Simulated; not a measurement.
# Hf (Im-3m): notebook

One crystal, Hf, is run at these levels: r2SCAN; tasks: single point, equation of state.

Everything below comes from runs of the program. Logs are shortened: lines on timing, memory, paths and dates and some standing lists are left out, and cuts for length are marked.

## (1) The structure

Symmetry: Im-3m, No. 229, cubic system. Conventional cell: a = 3.610 Å, b = 3.610 Å, c = 3.610 Å, α = 90.00°, β = 90.00°, γ = 90.00°. Around Hf (site symmetry m-3m) lie 8 Hf at 3.13 Å.

This isn't the form of Hf at room conditions, which is hcp.

## (2) Single point, r2SCAN, 22.11 Å³/atom (volume scaled by 0.94)

File input.yaml:

```yaml
crystal:
  lattice:
    - [-1.7681529262, 1.7681529262, 1.7681529262]
    - [1.7681529262, -1.7681529262, 1.7681529262]
    - [1.7681529262, 1.7681529262, -1.7681529262]
  atoms:
    - { symbol: Hf, position: [0.0, 0.0, 0.0] }
hamiltonian:
  xc: r2scan
  pseudopotentials: { kind: paw }
kpoints:
  mp_grid: { grid: [10, 10, 10] }
scf:
  occupations: { method: fermi_dirac, width: 0.05 }
output:
  forces: true
  stress: true
  eigenvalues: true
```

Potentials or basis: built-in PAW.

The run is started by

```console
> dft run input.yaml --threads 2 --pin off --max-ram 5632MiB --backend cpu --events-out ev --progress --plain --runs-dir out
```

The log of the run:

```text
Warning: RAYON_NUM_THREADS=2 ignored (pool sized by the plan → 2); use --threads N
Engine: dft, x86_64-unknown-linux-gnu
Pseudopotentials: kind: paw
Pseudopotential: Hf, paw, valence charge 26, recommended cutoff 500 eV (meta_gga), Hf.paw
Functional definition: r2SCAN
  parameter k0 = 0.174
  parameter k1 = 0.065
  parameter a1 = 4.9479
  exchange = r2scan_x(k0 = k0, k1 = k1, a1 = a1)
  correlation = r2scan_c
Crystal: 1 atoms, lattice volume = 22.112 Å³
Basis set: ecut = 500 eV, 555 PW (Γ), exchange–correlation on 96×96×96 points (64 copies of the dense FFT grid, shifted against one another)
Bands: 17, of which v1, the nominal top of the filled ones, is band 13 counted from 1 (12 counted from 0)
Symmetry: 48 space group operations
Space group: Im-3m (ITA 229), of the structure as read, at distance tolerance 2.8e-5 Å
k-points: 47 of 1000
Non-local potential: Hf, projectors of the file, l = 0: 3, l = 1: 2, l = 2: 2, l = 3: 3
PAW form: soft (Blöchl's): semilocal exchange-correlation on the pseudo side does not see the compensation charge
PAW frozen core: Hf, regenerated for the run's functional (the file was generated under x = pbe(κ = 0.804, μ = 0.2195149727645171), c = pbe(β = 0.06672455060314922))
PAW one-centre angular grid: Hf, 974 points (default); XC on 160 Gauss nodes
Initial density: superposition of atomic densities (neutral atoms: chi_scale 0, normalization atom), corrected by the library's trained network
Initial wavefunctions: pseudopotential atomic-orbital guess
Functional: x = r2scan, c = r2scan; τ floored in thin density (d = 2e-4 eV/Å³)
SCF iter   1: F=—  HF=-15732.859680 eV  |F-HF|=—  |Δ(HF+E_count)|=         —  Δρ=6.67e-3  dr2=5.44e-3  dr2_τ=1.57e-2  ethr=1.77e-3  ⟨swp⟩=4.6  Hψ=3406  notcnv=0
preconditioner: auto → Kerker (q_TF=auto, 2.803 Å⁻¹)  [metal: Δε(μ)=0.060 eV  Ē_g=19.407 eV  σ=0.050 eV  W_gap=0.28  n_scr=12 (ndim 8)  ℏωp=38.7 eV  f_vac=0.000  D(μ)=1.54/eV (n_scr^D=12)]
SCF iter   2: F=—  HF=-15732.865126 eV  |F-HF|=—  |Δ(HF+E_count)|=   5.45e-3  Δρ=3.12e-3  dr2=1.20e-3  dr2_τ=7.72e-4  ethr=2.09e-5  ⟨swp⟩=3.1  Hψ=2183  notcnv=0  defer=3
SCF iter   3: F=—  HF=-15732.864822 eV  |F-HF|=—  |Δ(HF+E_count)|=   3.05e-4  Δρ=2.43e-3  dr2=7.22e-4  dr2_τ=1.02e-4  ethr=4.61e-6  ⟨swp⟩=2.3  Hψ=1452  notcnv=0  defer=3
SCF iter   4: F=—  HF=-15732.865245 eV  |F-HF|=—  |Δ(HF+E_count)|=   4.24e-4  Δρ=4.95e-4  dr2=2.55e-5  dr2_τ=4.76e-6  ethr=2.78e-6  ⟨swp⟩=2.0  Hψ=1425  notcnv=0  defer=3
SCF iter   5: F=—  HF=-15732.865239 eV  |F-HF|=—  |Δ(HF+E_count)|=   6.44e-6  Δρ=1.53e-4  dr2=5.51e-6  dr2_τ=4.27e-7  ethr=9.80e-8  ⟨swp⟩=2.0  Hψ=1408  notcnv=0  defer=3
SCF iter   6: F=—  HF=-15732.865240 eV  |F-HF|=—  |Δ(HF+E_count)|=   1.02e-6  Δρ=1.45e-5  dr2=2.52e-8  dr2_τ=5.93e-9  ethr=3.85e-10  ⟨swp⟩=4.6  Hψ=3999  notcnv=0
SCF iter   7: F=-15732.865240 eV  HF=-15732.865240 eV  |F-HF|=3.30e-9  |Δ(HF+E_count)|=   6.28e-8  Δρ=6.41e-6  dr2=6.54e-9  dr2_τ=4.35e-10  ethr=9.70e-11  ⟨swp⟩=5.0  Hψ=3150  notcnv=0
SCF 1 converged in 7 iterations: F = -15732.865240 eV  dr2 = 6.54e-9
SCF converged after 7 iterations
Free energy (F): -15732.865240 eV
Harris-Foulkes:  -15732.865240 eV  (|F-HF|=3.30e-9)
Internal energy: -15732.851891 eV  (E = F + TS)
E sigma→0 (E₀):  -15732.858565 eV
Entropy (-TS):   -0.013349 eV (-13.349 meV/atom)
Fermi energy:    19.720378 eV
--- Per-component energies (eV) ---
  E_band       = 27.681446
  E_kinetic    = 425.050114
  E_local      = -5039.914288  (includes V_loc(G=0)·N_el)
  E_nonlocal   = -1248.808963
  E_hartree    = 2374.794663
  E_xc         = -283.366739
  E_vxc        = -293.400876  (∫ρ·V_xc dr)
  E_paw        = -6952.186959  (= ΣΔE_a)
  E_vpaw       = 1420.636450  (= ΣTr[D̂ρ^β])
  E_aug_tail   = -0.000001  (compensation charges beyond the density's cutoff)
  E_vtau       = 14.530569  (kinetic-family band-sum trace: ∫τ·v_τ [+ j·A + Jᵃ·Aᵃ] dr)
  E_ewald      = -5008.741241
  E_core_change = 0.321522  (= ΣΔE_core)
  E_smearing   = -0.013349  (= −TS)
  E_closure    = 0.000000  (closes the sum)
  Σ components = -15732.865240   (vs F -15732.865240, Δ=0.00e0)
--- Forces (eV/Å), atoms counted from 1 ---
  atom   1  Hf     0.00000000    -0.00000000     0.00000000
  max |Σ_I F_I| component: 1.25e-30 eV/Å
--- Stress (GPa, compression-positive) ---
        0.336729       0.000000       0.000000
        0.000000       0.336729      -0.000000
       -0.000000       0.000000       0.336729
  P = ⅓ Tr σ = 0.3367 GPa (3.367 kbar)
--- Band table (eV; the first three rows and the last of 47) ---
  k-point 0: bands = ["-43.5741", "-11.1647", "-11.1647", "-11.1647", "8.0034", "8.0034", "8.0034", "8.0848", "8.0848", "8.0848", "8.1134", "12.2979", "21.4719", "21.4719", "21.4719", "24.3357", "24.3357"]
  k-point 1: bands = ["-43.5668", "-11.2547", "-11.1922", "-11.1652", "8.0058", "8.0089", "8.0089", "8.0797", "8.0827", "8.0829", "8.1068", "12.6832", "21.2000", "21.3360", "21.8526", "23.9524", "24.3342"]
  k-point 2: bands = ["-43.5476", "-11.4840", "-11.2636", "-11.1665", "8.0110", "8.0235", "8.0237", "8.0675", "8.0704", "8.0791", "8.0976", "13.7316", "20.5731", "20.7287", "22.9567", "23.7087", "24.3997"]
  k-point 46: bands = ["-43.4400", "-11.7742", "-11.7742", "-11.7742", "7.9877", "8.0410", "8.0410", "8.0410", "8.0920", "8.0920", "8.0920", "16.9419", "16.9419", "26.8827", "26.8827", "26.8827", "27.3523"]
```

Wall time 3.9 s (2 threads of Intel Xeon at 2.50GHz (Skylake/Cascade Lake), shared host); peak memory 0.38 GiB.

What came out:

| Item | Value |
| --- | --- |
| Free energy | -15732.8652 eV |
| Pressure | 0.3 GPa |
| Band gap on the k mesh | none (metal or under the smearing width) |

Caveat: the PAW data sets come from PBE, with cores solved anew for the run's functional, which leaves a small shift of forces and pressure.

## (3) Single point, r2SCAN, 22.58 Å³/atom (volume scaled by 0.96)

File input.yaml:

```yaml
crystal:
  lattice:
    - [-1.7806051177, 1.7806051177, 1.7806051177]
    - [1.7806051177, -1.7806051177, 1.7806051177]
    - [1.7806051177, 1.7806051177, -1.7806051177]
  atoms:
    - { symbol: Hf, position: [0.0, 0.0, 0.0] }
hamiltonian:
  xc: r2scan
  pseudopotentials: { kind: paw }
kpoints:
  mp_grid: { grid: [10, 10, 10] }
scf:
  occupations: { method: fermi_dirac, width: 0.05 }
output:
  forces: true
  stress: true
  eigenvalues: true
  write_density: true
  write_potential: true
  elf: true
  volumetric_format: npy
```

Potentials or basis: built-in PAW.

The run is started by

```console
> dft run input.yaml --threads 2 --pin off --max-ram 5632MiB --backend cpu --events-out ev --progress --plain --runs-dir out
```

Wall time 5.2 s (2 threads of Intel Xeon at 2.50GHz (Skylake/Cascade Lake), shared host); peak memory 0.38 GiB.

It converged, with:

* Free energy: -15732.8631 eV
* Pressure: -1.8 GPa
* Band gap on the k mesh: none (metal or under the smearing width)

Caveat: the PAW data sets come from PBE, with cores solved anew for the run's functional, which leaves a small shift of forces and pressure.

## (4) Single point, r2SCAN, 23.05 Å³/atom (volume scaled by 0.98)

Changes to input.yaml since step 3:

```diff
@@ -2,5 +2,5 @@
   lattice:
-    - [-1.7806051177, 1.7806051177, 1.7806051177]
-    - [1.7806051177, -1.7806051177, 1.7806051177]
-    - [1.7806051177, 1.7806051177, -1.7806051177]
+    - [-1.792885541, 1.792885541, 1.792885541]
+    - [1.792885541, -1.792885541, 1.792885541]
+    - [1.792885541, 1.792885541, -1.792885541]
   atoms:
```

The run is started by

```console
> dft run input.yaml --threads 2 --pin off --max-ram 5632MiB --backend cpu --events-out ev --progress --plain --runs-dir out
```

Run time: 6 s. Hardware: 2 threads of Intel Xeon at 2.50GHz (Skylake/Cascade Lake), shared host; peak memory 0.39 GiB.

Results (log left out):

| Item | Value |
| --- | --- |
| Free energy | -15732.8550 eV |
| Pressure | -3.7 GPa |
| Band gap on the k mesh | none (metal or under the smearing width) |

Caveat: the PAW data sets come from PBE, with cores solved anew for the run's functional, which leaves a small shift of forces and pressure.

## (5) Single point, r2SCAN, 23.52 Å³/atom

Changes to input.yaml since step 4:

```diff
@@ -2,5 +2,5 @@
   lattice:
-    - [-1.792885541, 1.792885541, 1.792885541]
-    - [1.792885541, -1.792885541, 1.792885541]
-    - [1.792885541, 1.792885541, -1.792885541]
+    - [-1.805, 1.805, 1.805]
+    - [1.805, -1.805, 1.805]
+    - [1.805, 1.805, -1.805]
   atoms:
```

The run is started by

```console
> dft run input.yaml --threads 2 --pin off --max-ram 5632MiB --backend cpu --events-out ev --progress --plain --runs-dir out
```

Run time: 5.3 s. Hardware: 2 threads of Intel Xeon at 2.50GHz (Skylake/Cascade Lake), shared host; peak memory 0.38 GiB.

It converged, with:

* Free energy: -15732.8415 eV
* Pressure: -5.5 GPa
* Band gap on the k mesh: none (metal or under the smearing width)

Caveat: the PAW data sets come from PBE, with cores solved anew for the run's functional, which leaves a small shift of forces and pressure.

## (6) Single point, r2SCAN, 23.99 Å³/atom (volume scaled by 1.02)

Changes to input.yaml since step 5:

```diff
@@ -2,5 +2,5 @@
   lattice:
-    - [-1.805, 1.805, 1.805]
-    - [1.805, -1.805, 1.805]
-    - [1.805, 1.805, -1.805]
+    - [-1.8169539908, 1.8169539908, 1.8169539908]
+    - [1.8169539908, -1.8169539908, 1.8169539908]
+    - [1.8169539908, 1.8169539908, -1.8169539908]
   atoms:
```

Potentials or basis: built-in PAW.

The run is started by

```console
> dft run input.yaml --threads 2 --pin off --max-ram 5632MiB --backend cpu --events-out ev --progress --plain --runs-dir out
```

It took 5.1 s on 2 threads of Intel Xeon at 2.50GHz (Skylake/Cascade Lake), shared host; peak memory 0.39 GiB.

Results (log left out):

| Property | Result |
| --- | --- |
| Free energy | -15732.8229 eV |
| Pressure | -7.1 GPa |
| Band gap on the k mesh | none (metal or under the smearing width) |

Caveat: the PAW data sets come from PBE, with cores solved anew for the run's functional, which leaves a small shift of forces and pressure.

## (7) Single point, r2SCAN, 24.46 Å³/atom (volume scaled by 1.04)

Changes to input.yaml since step 6:

```diff
@@ -2,5 +2,5 @@
   lattice:
-    - [-1.8169539908, 1.8169539908, 1.8169539908]
-    - [1.8169539908, -1.8169539908, 1.8169539908]
-    - [1.8169539908, 1.8169539908, -1.8169539908]
+    - [-1.8287527239, 1.8287527239, 1.8287527239]
+    - [1.8287527239, -1.8287527239, 1.8287527239]
+    - [1.8287527239, 1.8287527239, -1.8287527239]
   atoms:
```

The run is started by

```console
> dft run input.yaml --threads 2 --pin off --max-ram 5632MiB --backend cpu --events-out ev --progress --plain --runs-dir out
```

Wall time 4.9 s (2 threads of Intel Xeon at 2.50GHz (Skylake/Cascade Lake), shared host); peak memory 0.39 GiB.

It converged, with:

| Item | Value |
| --- | --- |
| Free energy | -15732.7997 eV |
| Pressure | -8.6 GPa |
| Band gap on the k mesh | none (metal or under the smearing width) |

Caveat: the PAW data sets come from PBE, with cores solved anew for the run's functional, which leaves a small shift of forces and pressure.

## (8) Single point, r2SCAN, 24.93 Å³/atom (volume scaled by 1.06)

File input.yaml:

```yaml
crystal:
  lattice:
    - [-1.8404011445, 1.8404011445, 1.8404011445]
    - [1.8404011445, -1.8404011445, 1.8404011445]
    - [1.8404011445, 1.8404011445, -1.8404011445]
  atoms:
    - { symbol: Hf, position: [0.0, 0.0, 0.0] }
hamiltonian:
  xc: r2scan
  pseudopotentials: { kind: paw }
kpoints:
  mp_grid: { grid: [10, 10, 10] }
scf:
  occupations: { method: fermi_dirac, width: 0.05 }
output:
  forces: true
  stress: true
  eigenvalues: true
```

The run is started by

```console
> dft run input.yaml --threads 2 --pin off --max-ram 5632MiB --backend cpu --events-out ev --progress --plain --runs-dir out
```

It took 4.1 s on 2 threads of Intel Xeon at 2.50GHz (Skylake/Cascade Lake), shared host; peak memory 0.39 GiB.

The run converged. Its results:

| Property | Result |
| --- | --- |
| Free energy | -15732.7723 eV |
| Pressure | -10.0 GPa |
| Band gap on the k mesh | none (metal or under the smearing width) |

Caveat: the PAW data sets come from PBE, with cores solved anew for the run's functional, which leaves a small shift of forces and pressure.

## (9) Equation of state, r2SCAN

Potentials or basis: built-in PAW.

No new run: the results of the series are fitted here.

What came out:

```yaml
Equilibrium_volume: "22.18 Å³/atom (rough: see the caveat)"
Bulk_modulus: 102 GPa (rough)
```

Energy against volume, from the lowest point:
| volume (Å³/atom) | energy (meV/atom) |
| --- | --- |
| 22.112 | 0.00 |
| 22.582 | 2.17 |
| 23.052 | 10.26 |
| 23.523 | 23.79 |
| 23.993 | 42.33 |
| 24.464 | 65.51 |
| 24.934 | 92.93 |

Caveat: the minimum lies near or beyond the end of the volumes run; the PAW data sets were made with another functional, which shifts forces and pressure a little.
